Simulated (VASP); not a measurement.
Crystal: YAlCu.

```
Y Al Cu
1.0
     7.01973    0.00000    0.00000
    -3.50987    6.07927    0.00000
     0.00000    0.00000    4.00448
Y Al Cu
3 3 3
Direct
  0.00000 0.41419 0.50000
  0.58581 0.58581 0.50000
  0.41419 0.00000 0.50000
  0.00000 0.76737 0.00000
  0.23263 0.23263 0.00000
  0.76737 0.00000 0.00000
  0.33333 0.66667 0.00000
  0.66667 0.33333 0.00000
  0.00000 0.00000 0.50000
```

The cell is a database's computed one.

- Program: VASP 6.6.1
- Task: relaxation of cell and atoms
- Functional: LDA
- Potentials or basis: VASP PAW LDA potentials, release 64 (Y_sv, Al, Cu)
- Cutoff: 600 eV
- k mesh: 6 × 6 × 9
- Occupations: methfessel-paxton, width 0.1 eV
- Spin: no spin polarisation

At the start: pressure -4.5 GPa; volume 18.99 Å³/atom.

**Question.** Where does the relaxation end?

**Answer.** Over 9 steps the energy falls by 16.3 meV/atom and the volume is 17.98 Å³/atom (-5.3 %); space group P-62m (No. 189, to 0.05 Å).

The path:
```tsv
step	energy change (eV)	largest force (eV/Å)	pressure (GPa)	volume (Å³)
1	0.0000	0.1616	-4.45	170.89
2	-0.1118	0.2310	2.38	158.16
3	-0.1380	0.2125	0.03	161.75
4	-0.1378	0.2134	0.23	161.57
5	-0.1438	0.1264	0.20	161.48
6	-0.1468	0.0089	0.25	161.34
7	-0.1468	0.0042	0.24	161.35
8	-0.1469	0.0061	-0.29	162.11
9	-0.1471	0.0035	-0.01	161.80
```

Final structure:
```cif
data_structure
_symmetry_space_group_name_H-M 'P 1'
_symmetry_Int_Tables_number 1
_cell_length_a 6.9017
_cell_length_b 6.9017
_cell_length_c 3.9223
_cell_angle_alpha 90.000
_cell_angle_beta 90.000
_cell_angle_gamma 120.000
_cell_volume 161.80
loop_
_atom_site_label
_atom_site_type_symbol
_atom_site_fract_x
_atom_site_fract_y
_atom_site_fract_z
_atom_site_occupancy
Y1 Y 0.00000 0.41561 0.50000 1
Y2 Y 0.58439 0.58439 0.50000 1
Y3 Y 0.41561 0.00000 0.50000 1
Al1 Al 0.00000 0.76312 0.00000 1
Al2 Al 0.23688 0.23688 0.00000 1
Al3 Al 0.76312 0.00000 0.00000 1
Cu1 Cu 0.33333 0.66667 0.00000 1
Cu2 Cu 0.66667 0.33333 0.00000 1
Cu3 Cu 0.00000 0.00000 0.50000 1
```

The LDA cell relaxation behind this (9 atoms in its input) took 8.9 min of wall time on 4 MPI ranks of AMD EPYC 9R14 (Zen 4). Launch command: `mpirun -np 4 vasp_std > vasp.out`. The host was shared with other jobs, which can slow a run.
